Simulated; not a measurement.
**CaCd2P2: the cell at several levels of theory**

The task here is to estimate one member of a computed series from the others.

Program: an electronic-structure code. PAW datasets, plane waves, zero pressure. (Simulation; spin polarisation is off.)

## The cell

The symmetry is P-3m1 (No. 164, trigonal); a = 4.277 Å, c = 7.031 Å in the conventional setting, 22.28 Å³ an atom. Ca has 6 P at 2.99 Å; Cd has 4 P at 2.62–2.79 Å; P has 4 Cd at 2.62–2.79 Å and 3 Ca at 2.99 Å.

Coordinates:

```cif
data_structure
_symmetry_space_group_name_H-M 'P-3m1'
_symmetry_Int_Tables_number 164
_cell_length_a 4.2770
_cell_length_b 4.2770
_cell_length_c 7.0310
_cell_angle_alpha 90.000
_cell_angle_beta 90.000
_cell_angle_gamma 120.000
_cell_volume 111.38
loop_
_atom_site_label
_atom_site_type_symbol
_atom_site_symmetry_multiplicity
_atom_site_Wyckoff_symbol
_atom_site_fract_x
_atom_site_fract_y
_atom_site_fract_z
_atom_site_occupancy
Ca1 Ca 1 a 0.00000 0.00000 0.00000 1
Cd1 Cd 2 d 0.33333 0.66667 0.63690 1
P1 P 2 d 0.33333 0.66667 0.24050 1
```

The first run:

File input.yaml:

```yaml
crystal:
  lattice:
    - [4.277, 0.0, 0.0]
    - [-2.1385, 3.703990652, 0.0]
    - [0.0, 0.0, 7.031]
  atoms:
    - { symbol: Ca, position: [0.0, 0.0, 0.0] }
    - { symbol: Cd, position: [0.3333333333, 0.6666666667, 0.6369] }
    - { symbol: Cd, position: [0.6666666667, 0.3333333333, 0.3631] }
    - { symbol: P, position: [0.3333333333, 0.6666666667, 0.2405] }
    - { symbol: P, position: [0.6666666667, 0.3333333333, 0.7595] }
kpoints:
  mp_grid: { grid: [6, 6, 4] }
hamiltonian:
  xc: pbe
scf:
  occupations: { method: fermi_dirac, width: 0.02 }
relax:
  f_tol: 0.005
  cell: {}
```

Launch:

```console
> dft run input.yaml --threads 2 --pin off --max-ram 20275MiB --backend cpu --events-out ev --progress --plain --runs-dir out
```

Among the steps run: Relaxing with PBE; r2SCAN: cell and atoms; Relaxation with PBEsol; LDA: cell and atoms.

One table of the session follows, with a row left open; its other results are not shown here.

It belongs to the step «The cells side by side». 

```
 level  a (Å)  c (Å)  volume (Å³/atom)
   PBE  4.313  7.059            22.743
r2SCAN  4.288  7.041            22.428
PBEsol  4.248  6.923            21.640
   LDA      ?      ?                 ?
```

Q: Estimate the row for LDA from the others.

The run gave: a (Å): 4.200; c (Å): 6.830; volume (Å³/atom): 20.864. In the column «a (Å)» it is the lowest.

What this shows: The first relaxation changed the volume by +2.1 % from the start. LDA gives the smallest cell and PBE the largest; they differ by 9.0 % in volume, a mean of 2.9 % in length.

Wall times with 5 atoms in the input: PBE relaxation, 7.9 s; PBEsol relaxation, 8.7 s; LDA relaxation, 9.3 s; r2SCAN relaxation, 20 s. They ran on 2 threads of AMD EPYC 7R13 (Zen 3). The times give a sense of scale, and aren't a controlled comparison. The hosts were shared, so the times are rough. The program was a development build.
